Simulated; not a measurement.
Crystal: InGaP2.

```
In Ga P
1.0
     2.02737    1.17050    6.63434
    -2.02737    1.17050    6.63434
     0.00000   -2.34101    6.63434
In Ga P
1 1 2
Direct
  0.49975 0.49975 0.49975
  0.99978 0.99978 0.99978
  0.37004 0.37004 0.37004
  0.88043 0.88043 0.88043
```

The cell comes from a database or a generator and needn't be the stable form of this composition.

Base run:

| Item | Value |
| --- | --- |
| Program | unnamed code |
| Functional | PBEsol |
| Potentials or basis | all-electron LAPW, scalar-relativistic |
| Cutoff | 249 eV (chosen from the basis error) |
| Basis error allowed | 0.002 eV/atom |
| k mesh | 8 × 8 × 8 |
| Occupations | fermi-dirac, width 0.05 eV |
| Spin | no spin polarisation |

Its results: band gap on the k mesh 0.48 eV, direct; pressure -2.6 GPa; largest force 0.055 eV/Å.

Q: After a change of settings the same cell gave: band gap on the k mesh 0.55 eV, direct; pressure 0.1 GPa; largest force 0.061 eV/Å. Which change was it?
A. functional from PBEsol to r2SCAN
B. functional from PBEsol to PBE
C. functional from PBEsol to LDA

A: B.

PBE binds less tightly than PBEsol, so the same cell stands under more pressure.

Caveats: spin-orbit coupling is left out, which moves the levels of the heavy elements.

Wall times with 4 atoms in the input: PBEsol band structure, 50 s; LDA band structure, 50 s; PBE band structure, 61 s; r2SCAN band structure, 61 s. They ran on 2 threads of Intel Xeon at 2.7 GHz. Each time covers all that its run computed. The hosts were shared with other jobs. The program was a development build.
